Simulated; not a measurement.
Space group Pm-3m (No. 221). a = 3.065 Å, b = 3.065 Å, c = 3.065 Å, α = 90.00°, β = 90.00°, γ = 90.00°
| atom | site | symmetry | x | y | z |
| --- | --- | --- | --- | --- | --- |
| Mn | 1a | m-3m | 0.0000 | 0.0000 | 0.0000 |
| Zn | 1b | m-3m | 0.5000 | 0.5000 | 0.5000 |

Equation of state of this MnZn structure (not necessarily the ground state), with shape and atoms relaxed at each volume where symmetry leaves them free. It has no gap at any of these volumes. Method: DFT r2SCAN, scalar-relativistic, plane waves, PAW.

Cutoff 500 eV; k points 14×14×14 on the computed 2-atom cell (Γ-centred); Gaussian smearing, width 0.10 eV; collinear spin.

| V (Å³/atom) | E − E(largest V) (meV/atom) | P (GPa) |
| --- | --- | --- |
| 13.535 | 1.59 | 5.75 |
| 13.967 | -9.75 | 2.64 |
| 14.399 | -13.43 | 0.00 |
| 14.831 | -10.15 | -2.56 |
| 15.263 | 0.00 | -4.89 |

Task: Fit a third-order Birch–Murnaghan equation to E(V).

Result: V0 = 14.41 Å³/atom, B0 = 88 GPa, B0' = 0.9. B0' is unusual or poorly fixed by this range.

The state reached may not be the lowest one. Only parallel moments were tried here.

Cost: 5 runs of about 3.7 core-minutes in all, on Arm Neoverse V1 (shared hosts).